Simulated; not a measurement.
HfH$_{2}$ (I4/mmm), a sublattice moved along a line

Computed with an electronic-structure code, DFT PBEsol, scalar-relativistic, plane waves, PAW. The runs took a 420 eV cutoff, a Γ-centred 20×20×20 mesh and Gaussian smearing (0.15 eV). Spin–orbit coupling is left out, which can shift energies with elements as heavy as these. No spin polarisation. Energies are free energies at this smearing, counted from the undisturbed cell; pressure is positive in compression.

The undisturbed cell (as given, not relaxed at this level; it stands at -5.1 GPa, and it needn't be the usual structure):

```yaml
crystal:
  lattice:
    - [-1.73900, 1.73900, 2.18050]
    - [1.73900, -1.73900, 2.18050]
    - [1.73900, 1.73900, -2.18050]
  atoms:
    - { symbol: Hf, position: [0.00000, 0.00000, 0.00000] }
    - { symbol: H, position: [0.75000, 0.25000, 0.50000] }
    - { symbol: H, position: [0.25000, 0.75000, 0.50000] }
```

Every Hf atom is moved by x along the Cartesian unit vector (-0.847, 0.000, -0.531); the cell and all other atoms stay fixed. The cell is metallic on the mesh throughout.

| x (Å) | ΔE (meV/cell) |
| --- | --- |
| -0.2000 | 171.7 |
| -0.1000 | 40.9 |
| 0.0000 | 0.0 |
| 0.0500 | 10.1 |
| 0.1500 | 93.9 |
| 0.1750 | 129.5 |

Task: Predict the pressure (GPa) at each point.

Result:
```
  x (Å) pressure (GPa)
-0.2000            -2.7
-0.1000            -4.5
 0.0000            -5.1
 0.0500            -4.9
 0.1500            -3.7
 0.1750            -3.3
```

Time and hardware: 6 of the runs behind this (PBEsol single point; inputs of 3 atoms) took 19 s to 2.1 min of wall time each (median 88 s), on one thread of Arm Neoverse V1. Launch command: `dft run input.yaml --threads 1 --pin off --max-ram 2560MiB --backend cpu --events-out ev --progress --plain --runs-dir out`. The hosts were shared with other jobs. The program was a development build.
